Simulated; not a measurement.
This session for a projected density of states of PbSe, space group Pm-3m with the program, Python API holds a mistake.

Typed at the interpreter:
```pycon
>>> import dft as az
>>> import numpy as np
>>> cell = (
...     az.Lattice.of((3.784322, 0.0, 0.0), (0.0, 3.784322, 0.0), (0.0, 0.0, 3.784322))
...     .atom("Pb", (0.0, 0.0, 0.0))
...     .atom("Se", (0.5, 0.5, 0.5))
... )
>>> len(cell.resolved().sites)
2
>>> base = (
...     cell.calculation()
...     .kpoints(6, 6, 6)
...     .occupations("fixed")
...     .functional("pbesol")
...     .basis(470)
...     .scf(extra_bands=10)
...     .density_of_states(projected=True, method="smearing", broadening_width=0.15, energy_step=0.1)
... )
>>> history = []
>>> out = base.session().plan().execute(on_event=lambda event: history.append(event["data"]["dr2_ev"]) if event["event"] == "scf_iter" else None)
RunWarning: iter 1: σ=0 fill of 15 bands saw a band overlap (occupied 9.5637 eV > unoccupied 8.7174 eV) — on an unconverged iterate often a transient of an unconverged empty band; one that stands at the close is told there (band_overlap_at_count); if the run fails to converge, the spectrum is likely genuinely metallic at σ=0 — use a smearing of finite width or the tetrahedron method (which not [...]
RunWarning: the bands overlap at the fill by count (15 filled at each k-point of a channel): the highest filled level, 9.568868 eV at k-index 10, stands 0.8590 eV over the lowest empty one, 8.709856 eV at k-index 19, so that a fill of the lowest levels lies lower and no gap is reported. A metal, or a carrier in a host's bands, wants a smearing of finite width or the tetrahedron method [...]
>>> rep = out.report
>>> out.unlabelled_reasons
['no_forces', 'band_overlap_at_count']
>>> [(site.symbol, site.position_frac.round(4).tolist()) for site in out.lattice.sites]
[(<Element.PB: 'Pb'>, [0.0, 0.0, 0.0]), (<Element.SE: 'Se'>, [0.5, 0.5, 0.5])]
>>> rep["converged"], rep["free_energy_ev"]
(True, -17179.731083972594)
>>> print("density residual by iteration (eV):", " ".join(f"{value:.1e}" for value in history[:40]))
density residual by iteration (eV): 1.4e-03 2.6e-04 1.0e-05 2.1e-06 4.7e-07 1.3e-08
>>> dos = out.density_of_states()
>>> energy = np.asarray(dos.energies_ev) - dos.fermi_ev
>>> curves = {}
>>> for site in out.projected_density_of_states().sites:
...     for shell in site.shells:
...         weight = sum(np.sum(curve.g_bin_mean_per_ev, axis=0) for curve in shell.curves)
...         name = f"{site.species} {shell.label}"
...         curves[name] = curves.get(name, 0) + weight
...
>>> print("E-EF   " + " ".join(f"{name:>8s}" for name in curves))
E-EF      Pb 6S    Pb 6P    Pb 5D    Se 4S    Se 4P    Se 3D
>>> for e in np.arange(-6, 6 + 0.1, 0.5):
...     print(f"{e:5.1f}  " + " ".join(f"{np.interp(e, energy, g):8.3f}" for g in curves.values()))
...
 -6.0     0.000    0.000    0.000    0.000    0.000    0.000
 -5.5     0.000    0.000    0.000    0.000    0.000    0.000
 -5.0     0.000    0.000    0.000    0.000    0.000    0.000
 -4.5     0.000    0.088    0.000    0.000    0.112    0.000
 -4.0     0.000    0.303    0.001    0.013    0.433    0.000
 -3.5     0.080    0.431    0.003    0.011    0.688    0.000
 -3.0     0.057    0.519    0.005    0.029    1.055    0.000
 -2.5     0.042    0.342    0.002    0.041    0.760    0.000
 -2.0     0.123    0.135    0.004    0.013    0.831    0.000
 -1.5     0.095    0.357    0.004    0.019    1.409    0.000
 -1.0     0.050    0.127    0.004    0.011    1.284    0.000
 -0.5     0.146    0.102    0.003    0.008    1.512    0.000
  0.0     0.028    0.206    0.001    0.009    0.414    0.000
  0.5     0.000    0.241    0.000    0.000    0.106    0.000
  1.0     0.001    0.356    0.001    0.003    0.127    0.000
  1.5     0.029    1.297    0.002    0.064    0.326    0.000
  2.0     0.007    0.486    0.001    0.011    0.195    0.000
  2.5     0.032    1.497    0.002    0.082    0.598    0.000
  3.0     0.003    0.805    0.001    0.016    0.475    0.000
  3.5     0.001    0.486    0.000    0.000    0.070    0.000
  4.0     0.018    2.497    0.001    0.019    0.697    0.000
  4.5     0.001    0.560    0.000    0.002    0.182    0.000
  5.0     0.000    0.418    0.000    0.000    0.113    0.000
  5.5     0.000    0.016    0.000    0.000    0.004    0.000
  6.0     0.000    0.039    0.000    0.001    0.010    0.000
```

The session ran to its end, but the result can't be trusted. Why?

The fault: fixed occupations, though the bands overlap at this level of theory. Mended:

```diff
--- before
+++ after
@@
     .kpoints(6, 6, 6)
-    .occupations("fixed")
+    .occupations("fermi_dirac", width=0.1)
     .functional("pbesol")
```

Typed at the interpreter:
```pycon
[earlier lines as before]
>>> base = (
...     cell.calculation()
...     .kpoints(6, 6, 6)
...     .occupations("fermi_dirac", width=0.1)
...     .functional("pbesol")
...     .basis(470)
...     .scf(extra_bands=10)
...     .density_of_states(projected=True, method="smearing", broadening_width=0.15, energy_step=0.1)
... )
>>> history = []
>>> out = base.session().plan().execute(on_event=lambda event: history.append(event["data"]["dr2_ev"]) if event["event"] == "scf_iter" else None)
>>> rep = out.report
>>> out.unlabelled_reasons
['no_forces']
>>> [(site.symbol, site.position_frac.round(4).tolist()) for site in out.lattice.sites]
[(<Element.PB: 'Pb'>, [0.0, 0.0, 0.0]), (<Element.SE: 'Se'>, [0.5, 0.5, 0.5])]
>>> rep["converged"], rep["free_energy_ev"]
(True, -17179.780690196756)
>>> print("density residual by iteration (eV):", " ".join(f"{value:.1e}" for value in history[:40]))
density residual by iteration (eV): 2.4e-02 3.9e-03 3.3e-04 2.8e-05 9.8e-07 2.6e-07 2.0e-08
>>> dos = out.density_of_states()
>>> energy = np.asarray(dos.energies_ev) - dos.fermi_ev
>>> curves = {}
>>> for site in out.projected_density_of_states().sites:
...     for shell in site.shells:
...         weight = sum(np.sum(curve.g_bin_mean_per_ev, axis=0) for curve in shell.curves)
...         name = f"{site.species} {shell.label}"
...         curves[name] = curves.get(name, 0) + weight
...
>>> print("E-EF   " + " ".join(f"{name:>8s}" for name in curves))
E-EF      Pb 6S    Pb 6P    Pb 5D    Se 4S    Se 4P    Se 3D
>>> for e in np.arange(-6, 6 + 0.1, 0.5):
...     print(f"{e:5.1f}  " + " ".join(f"{np.interp(e, energy, g):8.3f}" for g in curves.values()))
...
 -6.0     0.000    0.000    0.000    0.000    0.000    0.000
 -5.5     0.000    0.000    0.000    0.000    0.000    0.000
 -5.0     0.000    0.000    0.000    0.000    0.000    0.000
 -4.5     0.000    0.066    0.000    0.000    0.085    0.000
 -4.0     0.000    0.217    0.001    0.003    0.315    0.000
 -3.5     0.032    0.543    0.003    0.024    0.844    0.000
 -3.0     0.085    0.353    0.004    0.013    0.775    0.000
 -2.5     0.034    0.372    0.002    0.044    0.773    0.000
 -2.0     0.178    0.257    0.005    0.036    1.171    0.000
 -1.5     0.089    0.339    0.005    0.011    1.453    0.000
 -1.0     0.009    0.073    0.005    0.006    1.415    0.000
 -0.5     0.155    0.154    0.003    0.011    1.647    0.000
  0.0     0.024    0.455    0.001    0.021    0.532    0.000
  0.5     0.003    0.220    0.000    0.000    0.063    0.000
  1.0     0.000    0.117    0.000    0.000    0.041    0.000
  1.5     0.022    1.018    0.001    0.092    0.291    0.000
  2.0     0.006    0.648    0.001    0.010    0.218    0.000
  2.5     0.008    0.892    0.001    0.085    0.522    0.000
  3.0     0.012    0.624    0.000    0.024    0.349    0.000
  3.5     0.002    0.556    0.000    0.001    0.095    0.000
  4.0     0.022    1.506    0.001    0.031    0.452    0.000
  4.5     0.002    0.960    0.000    0.002    0.228    0.000
  5.0     0.000    0.830    0.000    0.000    0.222    0.000
  5.5     0.000    0.140    0.000    0.000    0.035    0.000
  6.0     0.000    0.076    0.000    0.000    0.021    0.000
```

Notes:
- Absolute energies stand on the zero of these potentials, so only differences at equal settings mean something. A total without «per atom» is that of the whole cell that was run.
- For a metal this k-point mesh is coarse: on a finer one energies can move by several to tens of meV an atom and pressures by half a GPa or more, differences at one mesh by less.
- Spin-orbit coupling, which matters for elements this heavy, is left out.
- The structure comes from a database of computed cells and needn't be a stable or known phase.
- Curves are summed over the cell's atoms. Only shells that the potentials hold have channels, so projections don't add up to the total, least of all where a shell is missing (p of most metals); heights and places of peaks move with the mesh.
- The density of states is complete only as far up as bands were computed.
- Timing: 2.6 s on 1 thread of Arm Neoverse V2 (shared host), peak memory 0.38 GiB.
